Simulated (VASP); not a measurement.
The system is ScGa3.

```
Ga Sc
1.0
     4.09500    0.00000    0.00000
     0.00000    4.09500    0.00000
     0.00000    0.00000    4.09500
Ga Sc
3 1
Direct
  0.50000 0.50000 0.00000
  0.50000 0.00000 0.50000
  0.00000 0.50000 0.50000
  0.00000 0.00000 0.00000
```

| Item | Value |
| --- | --- |
| Program | VASP 6.6.1 |
| Task | relaxation of cell and atoms |
| Functional | RPBE |
| Dispersion | D4 |
| Potentials or basis | VASP PAW PBE potentials, release 64 (Ga_d, Sc_sv) |
| Cutoff | 600 eV |
| k mesh | 7 × 7 × 7 |
| Occupations | fermi-dirac, width 0.05 eV |
| Spin | no spin polarisation |

At the start: pressure -3.7 GPa; volume 17.17 Å³/atom.

Question: Where does the relaxation end?

Answer: Over 3 steps the energy falls by 10.4 meV/atom and the volume is 16.31 Å³/atom (-5.0 %); space group Pm-3m (No. 221, to 0.05 Å).

The path:
| step | energy change (eV) | largest force (eV/Å) | pressure (GPa) | volume (Å³) |
| --- | --- | --- | --- | --- |
| 1 | 0.0000 | 0.0000 | -3.67 | 68.67 |
| 2 | -0.0408 | 0.0000 | 0.57 | 64.84 |
| 3 | -0.0416 | 0.0000 | -0.02 | 65.26 |

Final structure:
```xyz
4
Lattice="4.0260 0.0000 0.0000 0.0000 4.0260 0.0000 0.0000 0.0000 4.0260" Properties=species:S:1:pos:R:3 pbc="T T T"
Ga    2.0130    2.0130    0.0000
Ga    2.0130    0.0000    2.0130
Ga    0.0000    2.0130    2.0130
Sc    0.0000    0.0000    0.0000
```

Caveat: the PAW data sets were made with another functional, which shifts forces and pressure a little; pairwise dispersion overbinds metals, which lowers pressure and volume.

Run time: the RPBE+D4 cell relaxation behind this (4 atoms in its input) took 75 s of wall time on one MPI rank of AMD EPYC 9R45 (Zen 5). Launch command: `mpirun -np 1 vasp_std > vasp.out`. The host was shared with other jobs, which can slow a run.
